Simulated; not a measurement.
PbO (Litharge):

```
Pb O
1.0
     3.99000    0.00000    0.00000
     0.00000    3.99000    0.00000
     0.00000    0.00000    5.01000
Pb O
2 2
Direct
  0.50000 0.00000 0.76000
  0.00000 0.50000 0.24000
  0.50000 0.50000 0.00000
  0.00000 0.00000 0.00000
```

Base run:

| Property | Result |
| --- | --- |
| Program | unnamed code |
| Functional | PBE |
| Potentials or basis | all-electron LAPW, scalar-relativistic |
| Cutoff | 318 eV |
| Density cutoff | 1271 eV |
| Basis error allowed | 0.001 eV/atom |
| k mesh | 7 × 7 × 6 |
| Occupations | fermi-dirac, width 0.05 eV |
| Spin | no spin polarisation |

Its results: band gap on the k mesh 1.41 eV, indirect (least direct gap 2.39 eV); pressure 3.0 GPa; largest force 0.008 eV/Å.

Question: After a change of settings the same cell gave: band gap on the k mesh 1.36 eV, indirect (least direct gap 2.30 eV); pressure -0.9 GPa; largest force 0.326 eV/Å. Which change was it?
A. functional from PBE to LDA; basis error allowed from 0.001 eV/atom to 0.002 eV/atom
B. basis error allowed from 0.001 eV/atom to 0.002 eV/atom
C. functional from PBE to r2SCAN; basis error allowed from 0.001 eV/atom to 0.002 eV/atom
D. functional from PBE to PBEsol

Answer: D.

PBEsol binds more tightly than PBE, so the same cell stands under less pressure.

Caveats: spin-orbit coupling is left out, which as a rule narrows the gap of such compounds by several tenths of an eV; an odd mesh through Γ misses points on the zone boundary, where band edges often lie.

Not every run made on this cell is shown here.

Wall-clock times with 4 atoms in the input: LDA band structure, 15 s; r2SCAN band structure, 17 s; PBE single point, 30 s; PBEsol band structure (2 runs), 18 to 53 s each; PBE band structure, 37 s; PBEsol single point, 38 s. They ran on 2 threads of various AMD EPYC and Arm Neoverse processors. Each time covers all that its run computed. The hosts were shared, and the program was a development build.
